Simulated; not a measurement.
H7BrO3 — Br-79 nuclear quadrupole resonance

Cell: a Materials Project structure (computed, not necessarily an observed phase).

```cif
data_H7BrO3
_symmetry_space_group_name_H-M 'Cc'
_symmetry_Int_Tables_number 9
_cell_length_a 11.9151
_cell_length_b 5.9881
_cell_length_c 6.3058
_cell_angle_alpha 90.000
_cell_angle_beta 93.291
_cell_angle_gamma 90.000
loop_
_atom_site_label
_atom_site_type_symbol
_atom_site_symmetry_multiplicity
_atom_site_Wyckoff_symbol
_atom_site_fract_x
_atom_site_fract_y
_atom_site_fract_z
H1 H 4 a 0.3495 0.8885 0.4747
H2 H 4 a 0.8447 0.1278 0.5140
H5 H 4 a 0.4903 0.8039 0.7241
H6 H 4 a 0.6064 0.9046 0.8281
H7 H 4 a 0.6014 0.6635 0.2652
H8 H 4 a 0.5239 0.7372 0.0401
H9 H 4 a 0.4675 0.7018 0.2898
Br Br 4 a 0.7439 0.7575 0.4698
O17 O 4 a 0.3967 0.7532 0.4894
O19 O 4 a 0.5287 0.8636 0.8563
O20 O 4 a 0.5251 0.6431 0.1873
```

One atom of each set is listed; the run and its k-mesh use a cell of 22 atoms with edges of 6.67, 6.67, 6.31 Å.

Level of theory: DFT, r2SCAN, plane waves and PAW, scalar-relativistic, 500 eV cutoff, Γ-centred 4×4×4 k-points, Fermi–Dirac smearing 0.02 eV.

Br-79: I = 3/2, Q = 308.7 mb (year-2017 value). Static lattice, zero field.

**Question.** Predict the zero-field Br-79 lines of each site.

**Answer.** For I = 3/2 there is one line, ν = (|C_Q|/2)(1 + η²/3)^½.

```csv
site,atoms,V_zz (10²¹ V/m²),C_Q (MHz),η,line frequencies (MHz)
Br,2,-8.07,-60.2,0.50,31.4
```

**Question.** And for Br-81 (I = 3/2, Q = 257.9 mb) on Br?

**Answer.** C_Q scales with Q to -50.3 MHz, with lines at 26.2 MHz.

At Br V_zz stands upright on the plane through its three neighbours (within 8°).

The largest force is 0.6 eV/Å, so the atoms aren't at the calculated equilibrium and relaxing them would move these values.

Run time: the run behind this (22 atoms in its input) needed 71 s of wall time on one thread of Arm Neoverse V2, with a peak memory of 0.95 GiB. The command was `dft run input.yaml --threads 1 --pin off --max-ram 2560MiB --backend cpu --events-out ev --progress --plain --runs-dir out`. The host was shared with other jobs. The program was a development build.
